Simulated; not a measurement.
An input and the part of its output that reports the observables at the nuclei.

The start is a COD entry (perhaps calculated rather than measured).

```yaml
crystal:
  lattice:
    - [5.1131, 0.0, 0.0]
    - [0.0, 5.1898, 0.0]
    - [-0.0038381359, 0.0, 7.3302989952]
  atoms:
    - { symbol: Mg, position: [0.759, 0.514, 0.251] }
    - { symbol: Mg, position: [0.241, 0.014, 0.749] }
    - { symbol: Si, position: [0.25, 0.013, 0.25] }
    - { symbol: Si, position: [0.75, 0.513, 0.75] }
    - { symbol: H, position: [0.457, 0.803, 0.489] }
    - { symbol: H, position: [0.543, 0.303, 0.511] }
    - { symbol: H, position: [0.963, 0.699, 0.985] }
    - { symbol: H, position: [0.037, 0.199, 0.015] }
    - { symbol: H, position: [0.306, 0.546, 0.774] }
    - { symbol: H, position: [0.694, 0.046, 0.226] }
    - { symbol: H, position: [0.775, 0.951, 0.731] }
    - { symbol: H, position: [0.225, 0.451, 0.269] }
    - { symbol: H, position: [0.935, 0.852, 0.445] }
    - { symbol: H, position: [0.065, 0.352, 0.555] }
    - { symbol: H, position: [0.412, 0.693, 0.053] }
    - { symbol: H, position: [0.588, 0.193, 0.947] }
    - { symbol: O, position: [0.363, 0.977, 0.482] }
    - { symbol: O, position: [0.637, 0.477, 0.518] }
    - { symbol: O, position: [0.863, 0.55, 0.978] }
    - { symbol: O, position: [0.137, 0.05, 0.022] }
    - { symbol: O, position: [0.907, 0.803, 0.693] }
    - { symbol: O, position: [0.093, 0.303, 0.307] }
    - { symbol: O, position: [0.45, 0.661, 0.802] }
    - { symbol: O, position: [0.55, 0.161, 0.198] }
    - { symbol: O, position: [0.948, 0.839, 0.32] }
    - { symbol: O, position: [0.052, 0.339, 0.68] }
    - { symbol: O, position: [0.391, 0.705, 0.18] }
    - { symbol: O, position: [0.609, 0.205, 0.82] }
kpoints:
  mp_grid: { grid: [4, 4, 3] }
scf:
  occupations: { method: fermi_dirac, width: 0.02 }
hamiltonian:
  xc: pbe
  pseudopotentials: { kind: paw }
output:
  forces: true
  stress: true
  populations: true
  efg:
    quadrupole_moments_barn: { Mg: 0.1994, H: 0.00285783, O: -0.02558 }
    contact_densities: true
relax:
  f_tol: 0.02
  max_steps: 60
```

```sh
dft run input.yaml --threads 1 --pin off --max-ram 3072MiB --backend cpu --events-out ev --progress --plain --runs-dir out
```

The run relaxes the ions first, and the block belongs to the relaxed positions.

Of the output, the block on the nuclei alone is shown; the set-up, the SCF iterations, energies, forces and stress are cut. One atom of each set with nearly equal values is shown.

```
--- PAW observables at the nuclei: V_zz in 10²¹ V/m², potentials from the cell's mean, atoms counted from 1 ---
  atom   1  Mg V_zz =    +0.544111   η = 0.3487   by run symmetry: allowed   C_q = +2.6234 MHz
            electrostatic potential = -1101.094644 V   contact ρ = 7795.960489 e/Å³
  atom   3  Si V_zz =    +0.674335   η = 0.6764   by run symmetry: allowed
            electrostatic potential = -1354.736806 V   contact ρ = 12800.000621 e/Å³
  atom   5  H  V_zz =    +3.526538   η = 0.0971   by run symmetry: allowed   C_q = +0.2437 MHz
            electrostatic potential = -37.822069 V   contact ρ = 2.926971 e/Å³
  atom   7  H  V_zz =    +3.546253   η = 0.0940   by run symmetry: allowed   C_q = +0.2451 MHz
            electrostatic potential = -37.812648 V   contact ρ = 2.933082 e/Å³
  atom   9  H  V_zz =    +2.937411   η = 0.1063   by run symmetry: allowed   C_q = +0.2030 MHz
            electrostatic potential = -38.046041 V   contact ρ = 2.830608 e/Å³
  atom  11  H  V_zz =    +2.833300   η = 0.0950   by run symmetry: allowed   C_q = +0.1958 MHz
            electrostatic potential = -37.991712 V   contact ρ = 2.802563 e/Å³
  atom  13  H  V_zz =    +3.103920   η = 0.0936   by run symmetry: allowed   C_q = +0.2145 MHz
            electrostatic potential = -38.008324 V   contact ρ = 2.848051 e/Å³
  atom  15  H  V_zz =    +2.877092   η = 0.0981   by run symmetry: allowed   C_q = +0.1988 MHz
            electrostatic potential = -37.889564 V   contact ρ = 2.794626 e/Å³
  atom  17  O  V_zz =   +10.873927   η = 0.9480   by run symmetry: allowed   C_q = -6.7258 MHz
            electrostatic potential = -619.967643 V   contact ρ = 2154.693315 e/Å³
  atom  19  O  V_zz =   +10.879536   η = 0.9111   by run symmetry: allowed   C_q = -6.7292 MHz
            electrostatic potential = -619.966531 V   contact ρ = 2154.701363 e/Å³
  atom  21  O  V_zz =    +8.908587   η = 0.9394   by run symmetry: allowed   C_q = -5.5102 MHz
            electrostatic potential = -620.127307 V   contact ρ = 2154.832894 e/Å³
  atom  23  O  V_zz =    +9.151347   η = 0.9433   by run symmetry: allowed   C_q = -5.6603 MHz
            electrostatic potential = -620.185506 V   contact ρ = 2154.961702 e/Å³
  atom  25  O  V_zz =    +9.672317   η = 0.9140   by run symmetry: allowed   C_q = -5.9825 MHz
            electrostatic potential = -620.095976 V   contact ρ = 2154.755092 e/Å³
  atom  27  O  V_zz =    +9.602265   η = 0.9360   by run symmetry: allowed   C_q = -5.9392 MHz
            electrostatic potential = -620.035462 V   contact ρ = 2154.659907 e/Å³
```

The relaxation (8 steps) took 3.5 min of wall time (3.5 min of CPU time) and 0.68 GiB at its peak, on 1 thread of Intel Xeon Platinum 8375C CPU @ 2.90GHz (Ice Lake) (x86_64; 48 cores open to the job, memory cap 3.0 GiB, no GPU), a shared host with a load of 0.7 a core.

The database entry as given showed forces above 3 eV/Å or a pressure above 30 GPa, though relaxing it moves no atom far.
